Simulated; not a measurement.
Here is a calculation.

The input input.yaml:

```yaml
crystal:
  lattice:
    - [-1.637398, 1.637398, 4.388233]
    - [1.637398, -1.637398, 4.388233]
    - [1.637398, 1.637398, -4.388233]
  atoms:
    - { symbol: Pd, position: [0.343135, 0.343135, 0.0] }
    - { symbol: Pd, position: [0.656865, 0.656865, 0.0] }
    - { symbol: Ti, position: [0.0, 0.0, 0.0] }
kpoints:
  mp_grid: { grid: [11, 11, 11] }
  band_path:
    path:
      - [0.0, 0.0, 0.0]
      - [-0.5, 0.5, 0.0]
      - [-0.5, 0.5, -0.0696144117]
      - [-0.2848072059, 0.2848072059, -0.2848072059]
      - [0.0, 0.0, 0.0]
      - [0.5, 0.5, -0.5]
      - [0.2848072059, 0.7151927941, -0.7151927941]
      - [0.0, 0.5, -0.5]
    npoints: 12
scf:
  occupations: { method: fermi_dirac, width: 0.05 }
hamiltonian:
  xc: r2scan
  pseudopotentials: { kind: all_electron, lapw: { basis_error: 0.002 } }
output:
  forces: true
  stress: true
  eigenvalues: true
```

Potentials or basis: all-electron LAPW, scalar-relativistic.

The run is started by

```sh
$ dft run input.yaml --threads 2 --pin off --max-ram 8192MiB --backend cpu --events-out ev --progress --plain --runs-dir out
```

(1) Predict the pressure.

(2) What does it give for the band gap along the path?

(3) Estimate the largest force.

## Answers

(1) -4.9 GPa.

(2) none (metal or under the smearing width).

(3) 0.065 eV/Å.

The r2SCAN band structure behind this (3 atoms in its input) took 36 s of wall time on 2 threads of Intel Xeon Platinum 8488C (Sapphire Rapids), with a peak memory of 0.89 GiB. The host was shared, and the program was a development build.
